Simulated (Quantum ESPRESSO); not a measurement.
# PbS (Galena) (Fm-3m) in Quantum ESPRESSO: settings compared

The runs below take PbS (Galena) through single point, relaxation of cell and atoms, with PBE, HSE06, N12.

Everything below comes from runs of Quantum ESPRESSO 7.5. Logs are shortened: lines on timing, memory, paths and dates and some standing lists are left out, and cuts for length are marked.

## (1) The crystal as given

It takes space group Fm-3m (No. 225, cubic). Conventional cell: a = 5.931 Å, b = 5.931 Å, c = 5.931 Å, α = 90.00°, β = 90.00°, γ = 90.00°. Pb (site symmetry m-3m) has 6 S at 2.97 Å as nearest neighbours. S (site symmetry m-3m) has 6 Pb at 2.97 Å as nearest neighbours.

## (2) Single point, PBE

File pw.in:

```
&CONTROL
  calculation = 'scf'
  prefix = 'pwscf'
  outdir = './tmp'
  pseudo_dir = './pseudo'
  tprnfor = .true.
  tstress = .true.
  disk_io = 'nowf'
/
&SYSTEM
  ibrav = 0
  nat = 2
  ntyp = 2
  ecutwfc = 56
  nbnd = 16
  occupations = 'smearing'
  smearing = 'fd'
  degauss = 0.00367493
/
&ELECTRONS
  conv_thr = 4d-10
  electron_maxstep = 120
  mixing_beta = 0.5
/
ATOMIC_SPECIES
Pb   207.2000 Pb_ONCV_PBE-1.2.upf
S     32.0600 S_ONCV_PBE-1.2.upf
CELL_PARAMETERS angstrom
   0.0000000000    2.9657500000    2.9657500000
   2.9657500000    0.0000000000    2.9657500000
   2.9657500000    2.9657500000    0.0000000000
ATOMIC_POSITIONS crystal
Pb     0.0000000000    0.0000000000    0.0000000000
S      0.5000000000    0.5000000000    0.5000000000
K_POINTS automatic
4 4 4 0 0 0
```

Potentials or basis: SG15 PBE 1.2.

Launch:

```sh
$ OMP_NUM_THREADS=1 mpirun -n 2 pw.x -nk 2 -in pw.in > pw.out
```

pw.out:

```text
This program is part of the open-source Quantum ESPRESSO suite
     for quantum simulation of materials; please cite
         "P. Giannozzi et al., J. Phys.:Condens. Matter 21 395502 (2009);
         "P. Giannozzi et al., J. Phys.:Condens. Matter 29 465901 (2017);
         "P. Giannozzi et al., J. Chem. Phys. 152 154105 (2020);
     in publications or presentations arising from this work. More details at

     Message from routine setup:
     using ibrav=0 with symmetry is DISCOURAGED, use correct ibrav instead

     K-points division:     npool     =       2
     Subspace diagonalization in iterative solution of the eigenvalue problem:
     a serial algorithm will be used

     G-vector sticks info
     --------------------
     sticks:   dense  smooth     PW     G-vecs:    dense   smooth      PW
     Sum         955     955    283                19891    19891    3143

     Using Slab Decomposition

     bravais-lattice index     =            0
     lattice parameter (alat)  =       7.9259  a.u.
     unit-cell volume          =     352.0710 (a.u.)^3
     number of atoms/cell      =            2
     number of atomic types    =            2
     number of electrons       =        20.00
     number of Kohn-Sham states=           16
     kinetic-energy cutoff     =      56.0000  Ry
     charge density cutoff     =     224.0000  Ry
     scf convergence threshold =      4.0E-10
     mixing beta               =       0.5000
     number of iterations used =            8  plain     mixing
     Exchange-correlation= PBE
                           (   1   4   3   4   0   0   0)

     celldm(1)=   7.925897  celldm(2)=   0.000000  celldm(3)=   0.000000
     celldm(4)=   0.000000  celldm(5)=   0.000000  celldm(6)=   0.000000

     crystal axes: (cart. coord. in units of alat)
               a(1) = (   0.000000   0.707107   0.707107 )
               a(2) = (   0.707107   0.000000   0.707107 )
               a(3) = (   0.707107   0.707107   0.000000 )

     reciprocal axes: (cart. coord. in units 2 pi/alat)
               b(1) = ( -0.707107  0.707107  0.707107 )
               b(2) = (  0.707107 -0.707107  0.707107 )
               b(3) = (  0.707107  0.707107 -0.707107 )

     PseudoPot. # 1 for Pb read from file:
     Pb_ONCV_PBE-1.2.upf
     Pseudo is Norm-conserving, Zval = 14.0
     Generated using ONCVPSP code by D. R. Hamann
     Using radial grid of  602 points,  8 beta functions with:
                l(1) =   0
                l(2) =   0
                l(3) =   1
                l(4) =   1
                l(5) =   2
                l(6) =   2
                l(7) =   3
                l(8) =   3

     PseudoPot. # 2 for S  read from file:
     S_ONCV_PBE-1.2.upf
     Pseudo is Norm-conserving, Zval =  6.0
     Generated using ONCVPSP code by D. R. Hamann
     Using radial grid of  602 points,  4 beta functions with:
                l(1) =   0
                l(2) =   0
                l(3) =   1
                l(4) =   1

     atomic species   valence    mass     pseudopotential
     Pb               14.00   207.20000     Pb( 1.00)
     S                 6.00    32.06000     S ( 1.00)

     48 Sym. Ops., with inversion, found

   Cartesian axes

     site n.     atom                  positions (alat units)
         1        Pb     tau(   1) = (   0.0000000   0.0000000   0.0000000  )
         2        S      tau(   2) = (   0.7071068   0.7071068   0.7071068  )

     number of k points=     8  Fermi-Dirac smearing, width (Ry)=  0.0037
                       cart. coord. in units 2pi/alat
        k(    1) = (   0.0000000   0.0000000   0.0000000), wk =   0.0312500
        k(    2) = (   0.1767767   0.1767767  -0.1767767), wk =   0.2500000
        k(    3) = (  -0.3535534  -0.3535534   0.3535534), wk =   0.1250000
        k(    4) = (   0.3535534   0.0000000   0.0000000), wk =   0.1875000
        k(    5) = (  -0.1767767  -0.5303301   0.5303301), wk =   0.7500000
        k(    6) = (   0.0000000  -0.3535534   0.3535534), wk =   0.3750000
        k(    7) = (  -0.7071068   0.0000000   0.0000000), wk =   0.0937500
        k(    8) = (  -0.7071068   0.3535534   0.0000000), wk =   0.1875000

     Dense  grid:    19891 G-vectors     FFT dimensions: (  40,  40,  40)

     Initial potential from superposition of free atoms

     starting charge      19.8876, renormalised to      20.0000
     Starting wfcs are random

     Self-consistent Calculation

     iteration #  1     ecut=    56.00 Ry     beta= 0.50
     Davidson diagonalization with overlap
     ethr =  1.00E-02,  avg # of iterations =  8.5

     Threshold (ethr) on eigenvalues was too large:
     Diagonalizing with lowered threshold

     Davidson diagonalization with overlap
     ethr =  6.91E-04,  avg # of iterations =  2.9

     total energy              =    -133.38215999 Ry
     estimated scf accuracy    <       0.13660344 Ry

     iteration #  2     ecut=    56.00 Ry     beta= 0.50
     Davidson diagonalization with overlap
     ethr =  6.83E-04,  avg # of iterations =  2.6

     total energy              =    -133.42078275 Ry
     estimated scf accuracy    <       0.02012465 Ry

     iteration #  3     ecut=    56.00 Ry     beta= 0.50
     Davidson diagonalization with overlap
     ethr =  1.01E-04,  avg # of iterations =  2.4

     total energy              =    -133.42466042 Ry
     estimated scf accuracy    <       0.00111450 Ry

     iteration #  4     ecut=    56.00 Ry     beta= 0.50
     Davidson diagonalization with overlap
     ethr =  5.57E-06,  avg # of iterations =  8.2

     total energy              =    -133.42473146 Ry
     estimated scf accuracy    <       0.00000572 Ry

     iteration #  5     ecut=    56.00 Ry     beta= 0.50
     Davidson diagonalization with overlap
     ethr =  2.86E-08,  avg # of iterations =  2.8

     total energy              =    -133.42473557 Ry
     estimated scf accuracy    <       0.00000186 Ry

     iteration #  6     ecut=    56.00 Ry     beta= 0.50
     Davidson diagonalization with overlap
     ethr =  9.30E-09,  avg # of iterations =  2.0

     total energy              =    -133.42473590 Ry
     estimated scf accuracy    <       0.00000022 Ry

     iteration #  7     ecut=    56.00 Ry     beta= 0.50
     Davidson diagonalization with overlap
     ethr =  1.12E-09,  avg # of iterations =  1.5

     total energy              =    -133.42473591 Ry
     estimated scf accuracy    <       0.00000002 Ry

     iteration #  8     ecut=    56.00 Ry     beta= 0.50
     Davidson diagonalization with overlap
     ethr =  1.22E-10,  avg # of iterations =  2.0

     total energy              =    -133.42473591 Ry
     estimated scf accuracy    <       0.00000002 Ry

     iteration #  9     ecut=    56.00 Ry     beta= 0.50
     Davidson diagonalization with overlap
     ethr =  1.03E-10,  avg # of iterations =  2.0

     End of self-consistent calculation

          k = 0.0000 0.0000 0.0000 (  2445 PWs)   bands (ev):

    -7.5907  -7.5907  -7.5907  -7.5720  -7.5720  -4.3530   3.2051   7.0718
     7.0718   7.0718  14.4518  14.4518  14.4518  16.0040  16.0040  16.0040

          k = 0.1768 0.1768-0.1768 (  2511 PWs)   bands (ev):

    -7.5925  -7.5925  -7.5887  -7.5628  -7.5628  -3.8510   1.7824   7.2331
     7.2331   8.0748  11.6020  12.4702  12.4702  16.1217  17.2209  17.2209

          k =-0.3536-0.3536 0.3536 (  2488 PWs)   bands (ev):

    -7.6066  -7.6066  -7.5876  -7.5412  -7.5412  -3.1143   0.3980   7.4647
     7.4647   9.2454   9.6102  11.2171  11.2171  17.9154  19.3848  19.3848

          k = 0.3536 0.0000 0.0000 (  2477 PWs)   bands (ev):

    -7.6305  -7.6034  -7.5611  -7.5611  -7.5592  -3.6616   2.0168   6.4109
     6.4109   7.5218  11.6822  14.0076  14.1642  14.1642  19.0937  19.2593

          k =-0.1768-0.5303 0.5303 (  2490 PWs)   bands (ev):

    -7.6615  -7.5921  -7.5748  -7.5521  -7.5375  -2.9168   1.0677   5.4818
     6.4627   7.0286  12.0936  13.0669  13.5408  15.5800  19.8769  20.0126

          k = 0.0000-0.3536 0.3536 (  2493 PWs)   bands (ev):

    -7.6212  -7.5887  -7.5765  -7.5589  -7.5588  -3.1802   1.0502   5.5368
     7.3433   8.4427  10.6805  11.6901  13.5036  17.5613  17.9759  19.1105

          k =-0.7071 0.0000 0.0000 (  2498 PWs)   bands (ev):

    -7.7263  -7.6161  -7.5463  -7.5300  -7.5300  -2.6829   2.0450   4.0479
     5.8032   5.8032  13.1271  14.8167  14.9233  14.9233  20.4370  21.5317

          k =-0.7071 0.3536 0.0000 (  2488 PWs)   bands (ev):

    -7.6821  -7.5743  -7.5743  -7.5707  -7.5300  -2.6438   1.3003   4.8192
     4.8192   8.2186  11.4396  13.9160  13.9160  17.4196  17.4196  21.2462

     the Fermi energy is     9.4278 ev

!    total energy              =    -133.42473591 Ry
     estimated scf accuracy    <          2.7E-10 Ry
     smearing contrib. (-TS)   =      -0.00010866 Ry
     internal energy E=F+TS    =    -133.42462725 Ry

     The total energy is F=E-TS. E is the sum of the following terms:
     one-electron contribution =     -28.50883226 Ry
     hartree contribution      =      24.84816733 Ry
     xc contribution           =     -18.53431824 Ry
     ewald contribution        =    -111.22964409 Ry

     convergence has been achieved in   9 iterations

     Forces acting on atoms (cartesian axes, Ry/au):

     atom    1 type  1   force =     0.00000000    0.00000000    0.00000000
     atom    2 type  2   force =    -0.00000000    0.00000000   -0.00000000

     Total force =     0.000000     Total SCF correction =     0.000000

     Computing stress (Cartesian axis) and pressure

          total   stress  (Ry/bohr**3)                   (kbar)     P=       22.98
   0.00015620  -0.00000000   0.00000000           22.98       -0.00        0.00
  -0.00000000   0.00015620   0.00000000           -0.00       22.98        0.00
   0.00000000   0.00000000   0.00015620            0.00        0.00       22.98

=------------------------------------------------------------------------------=
   JOB DONE.
=------------------------------------------------------------------------------=
```

Wall time 4.1 s (2 MPI ranks of Arm Neoverse V1, shared host); peak memory 0.12 GiB.

Results:

| Item | Value |
| --- | --- |
| Free energy | -1815.3360 eV |
| Pressure | 2.3 GPa |
| Band gap on the k mesh | 0.36 eV, direct |

Levels at points of the mesh, in eV from the valence-band top:
```csv
k point,band 7,band 8,band 9,band 10,band 11,band 12,band 13,band 14
"(0.00, 0.00, 0.00)",-6.04,-2.17,-2.17,-2.17,5.21,5.21,5.21,6.76
"(0.00, 0.00, -0.50)",-8.85,-1.78,-1.78,0.00,0.36,1.97,1.97,8.67
"(0.00, -0.50, -0.50)",-7.20,-5.20,-3.44,-3.44,3.88,5.57,5.68,5.68
```

Caveat: the k mesh is coarse (spacing up to 0.46 Å⁻¹), so the values aren't converged; spin-orbit coupling is left out, which as a rule narrows the gap of such compounds by several tenths of an eV. A k mesh can miss the band edges.

[end of part 1 of 2]
